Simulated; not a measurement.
# Elastic constants of BePd at 25 GPa (stress–strain coefficients): input and output

All numbers below come from DFT PBEsol, scalar-relativistic, plane waves, PAW.

Launched with:
```bash
dft run input.yaml --threads 1 --pin off --max-ram 3072MiB --backend cpu --events-out ev --progress --plain --runs-dir out
```

Input (bare energies are in eV):
```yaml
crystal:
  lattice:
    - [2.7036591452, 0.0, 0.0]
    - [0.0, 2.7036591452, 0.0]
    - [0.0, 0.0, 2.7036591452]
  atoms:
    - { symbol: Be, position: [0.0, 0.0, 0.0] }
    - { symbol: Pd, position: [0.5, 0.5, 0.5] }
basis:
  ecutwfc: 420
kpoints:
  mp_grid: { grid: [16, 16, 16] }
hamiltonian:
  xc: pbesol
scf:
  occupations: { method: fermi_dirac, width: 0.15 }
output:
  forces: true
  stress: true
  eigenvalues: true
elastic:
  mode: relaxed_ion
  amplitude: 0.005
```

From the output:
```
--- Elastic constants: 2 strain directions × 4 members + reference (group order 48) ---
  dense FFT box of the reference and of every strained cell: 20×20×20
  strains applied: 11, 23; error gains: componentwise 1.00 (the most a stress slope's error grows in a printed constant), spectral 1.73 (1 for all six strains in a standard setting)
  C = ∂σ_k/∂η_j (tension-positive GPa; Voigt order 11 22 33 23 13 12):
       396.613    249.145    249.145     -0.000     -0.000     -0.000
       249.145    396.613    249.145     -0.000     -0.000     -0.000
       249.145    249.145    396.613     -0.000     -0.000     -0.000
         0.000     -0.000     -0.000    122.171      0.000      0.000
        -0.000      0.000      0.000     -0.000    122.171     -0.000
         0.000     -0.000     -0.000      0.000      0.000    122.171
  reference stress σ⁰ (GPa):    -25.019    -25.019    -25.019     -0.000     -0.000      0.000
  C* (energy form; C + prestress term) asymmetry max|C*_kj − C*_jk| = 1.990e-13 GPa — a small one proves nothing (zero by symmetry where the batch's group is 432, −43m or m−3m); a large one is finite-difference/SCF noise where every solve ...
  moduli (Voigt/Reuss/Hill, GPa): K = 298.30/298.30/298.30   G = 102.80/96.75/99.77   E = 269.29   ν = 0.350
  mechanically stable: yes (min eigenvalue of sym C = 122.17 GPa)
  strain η (Voigt 11):  stress-route row diagonal C_11 = 396.61 GPa, energy-path curvature d²(F+E_count+ΔE)/dδ²/Ω₀ = 396.56 GPa
    cells at ±δ against ±2δ: C11 397.31 and 399.41 GPa, apart by 0.53 % of the column's largest entry
         δ    σ_11 (GPa) F (eV) n_scf n_hpsi n_pw
    -1.000e-2     -29.2995       -6998.0864159       7  105966    397   relax 0 steps, max|allowed force component| 1.22e-29 eV/Å
    -5.000e-3     -27.0771       -6998.1037893       5   99610    402   relax 0 steps, max|allowed force component| 3.11e-30 eV/Å
     5.000e-3     -23.1040       -6998.1346818       5   99761    402   relax 0 steps, max|allowed force component| 3.35e-30 eV/Å
     1.000e-2     -21.3113       -6998.1483709       6   92687    405   relax 0 steps, max|allowed force component| 3.16e-30 eV/Å
  strain η (Voigt 23):  stress-route row diagonal C_44 = 122.17 GPa, energy-path curvature d²(F+E_count+ΔE)/dδ²/Ω₀ = 134.69 GPa
    cells at ±δ against ±2δ: C44 122.17 and 122.18 GPa, apart by 0.01 % of the column's largest entry
         δ    σ_23 (GPa) F (eV) n_scf n_hpsi n_pw
    -1.000e-2      -1.2218       -6998.1190180       7  166552    402   relax 0 steps, max|allowed force component| 6.41e-30 eV/Å
    -5.000e-3      -0.6109       -6998.1196412       4  137443    402   relax 0 steps, max|allowed force component| 6.31e-30 eV/Å
     5.000e-3       0.6109       -6998.1196412       4  134312    402   relax 0 steps, max|allowed force component| 6.21e-30 eV/Å
     1.000e-2       1.2218       -6998.1190180       6  141773    402   relax 0 steps, max|allowed force component| 2.52e-29 eV/Å
```

The run took 76 s on 1 thread of Arm Neoverse V1, on a shared host, peak memory 0.44 GiB.

In a metal, frequencies and elastic constants depend on the k mesh and the smearing, soft modes and shear constants most. Other phases may be more stable at this pressure.